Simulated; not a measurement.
## GdAg (Pm-3m): spiral energies by the generalised Bloch theorem

Geometry: a structure as deposited in COD; nothing is relaxed.

Settings: PBE, 10×10×10 k mesh, Fermi–Dirac smearing of 0.1 eV. PAW means the program on its default frozen-core files; LAPW is all-electron LAPW. Site moments are integrated in spheres about the atoms, whose radii differ between the methods.

Input of the first run:

```yaml
crystal:
  lattice:
    - [3.653, 0.0, 0.0]
    - [0.0, 3.653, 0.0]
    - [0.0, 0.0, 3.653]
  atoms:
    - { symbol: Gd, position: [0.5, 0.5, 0.5], spin: 7.0, spin_axis: [1.0, 0.0, 0.0] }
    - { symbol: Ag, position: [0.0, 0.0, 0.0] }
magnetization:
  noncollinear: true
  spin_spiral: { q: [0.0, 0.0, 0.0] }
kpoints:
  mp_grid: { grid: [10, 10, 10] }
scf:
  occupations: { method: fermi_dirac, width: 0.1 }
hamiltonian:
  xc: pbe
  pseudopotentials: { kind: paw }
output:
  eigenvalues: false
```

Command: `dft run input.yaml --threads 2 --pin off --max-ram 5120MiB --backend cpu --events-out ev --progress --plain --runs-dir out`

The input for «spiral at 0.4 of the way from Γ to M» by LAPW differs from it in these lines, output keys apart:

```diff
-  spin_spiral: { q: [0.0, 0.0, 0.0] }
+  spin_spiral: { q: [0.2, 0.2, 0.0] }
-  pseudopotentials: { kind: paw }
+  pseudopotentials: { kind: all_electron, lapw: { basis_error: 0.0005 } }
```

Flat spirals without spin–orbit coupling: moments start in the xy plane and turn about z by q·R from cell to cell, and their directions inside a cell are free. q runs from Γ to M = (0.500, 0.500, 0.000) in reciprocal cell vectors. Energies count from each method's run at q = 0. Each q is a vector of the k mesh, and the mesh is shifted by q/2 where needed, so that both spin components are sampled on the same points as at q = 0. In the program a GGA is taken by the program's default for non-collinear spins.

| fraction of Γ–M | q (1/Å) | ΔF PAW (meV/cell) | ΔF LAPW (meV/cell) | largest moment, PAW (μB) |
| --- | --- | --- | --- | --- |
| 0.000 | 0.000 | 0.0 | 0.0 | 7.00 |
| 0.200 | 0.243 | +2.0 | – | 6.99 |
| 0.400 | 0.486 | +3.7 | +3.6 | 6.99 |
| 0.600 | 0.730 | +1.9 | +1.9 | 6.99 |
| 0.800 | 0.973 | -7.8 | – | 7.01 |
| 1.000 | 1.216 | -14.4 | – | 7.02 |

The lowest point lies at 1.000 of the way, 14.4 meV/cell under q = 0, so the antiferromagnetic state at the zone boundary wins along this line.

Problem. The line ends at half a reciprocal vector. Fit ΔF(f) = A₁(1 − cos πf) + A₂(1 − cos 2πf) to the PAW points, leaving out f = 0.400. What does it give?

Solution. A₁ = -6.9 and A₂ = +6.0 meV/cell, with a worst miss of 0.8 meV. At f = 0.400 the fit gives +6.1 meV against the computed +3.7. In a Heisenberg model A₁ and A₂ sum the couplings to the first and second lattice planes normal to q.

Problem. A further pair of PAW runs: cone of 15 degrees at 1 of the way from Γ to M (directions held, energy taken at the target), against the same at q = 0. What is the energy difference?

Solution. -1.0 meV/cell, with a largest moment of 7.00 μB.

Without U a semilocal functional puts the f levels too near the Fermi level, which can change moments and the order of magnetic states; site and cell moments are spin moments. Spin–orbit coupling is left out although heavy atoms are present. In at least one run the program's final test of stability wasn't made or came to no verdict. With open f shells a run can end in a state that isn't the lowest. None of this fixes the real material's magnetic order: only patterns that fit the cell were computed, without spin fluctuations and on one mesh and smearing, with a functional that can overstate moments.

Time and hardware: 11 timed runs behind this (inputs of 2 atoms) took 42 s to 15 min of wall time each (median 3.1 min), on 2 threads of Arm Neoverse V1. The hosts were shared, and the program was a development build.
